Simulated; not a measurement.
Crystal: LuNiC2.

```
CELL_PARAMETERS angstrom
3.44770 0.00000 0.00000
0.00000 2.22836 2.95700
0.00000 -2.22836 2.95700
ATOMIC_POSITIONS crystal
Lu 0.00000 0.99823 0.99823
Ni 0.50000 0.38891 0.38891
C 0.50000 0.54479 0.85307
C 0.50000 0.85307 0.54479
```

The cell is a database's computed one.

Base run:

| Quantity | Value |
| --- | --- |
| Program | unnamed code |
| Functional | r2SCAN |
| Potentials or basis | all-electron LAPW, scalar-relativistic |
| Cutoff | 513 eV |
| Density cutoff | 2050 eV |
| Basis error allowed | 0.002 eV/atom |
| k mesh | 8 × 8 × 8 |
| Occupations | fermi-dirac, width 0.05 eV |
| Spin | collinear spin, ferromagnetic start |
| Starting moments | [0.0, 1.0, 0.0, 0.0] μB |

Its results: pressure 0.7 GPa; net moment 0.00 μB per cell; largest force 0.099 eV/Å.

Q: The run is repeated on the same cell with these changes: functional from r2SCAN to LDA. What comes out?

A: Pressure -8.0 GPa; net moment 0.00 μB per cell; largest force 0.096 eV/Å.

Not every run made on this cell is shown here.

Wall times with 4 atoms in the input: LDA band structure, 3.3 min; r2SCAN band structure, 4 min. They ran on 4 threads of Arm Neoverse V1. This isn't a like-for-like benchmark. The hosts were shared, and the program was a development build.
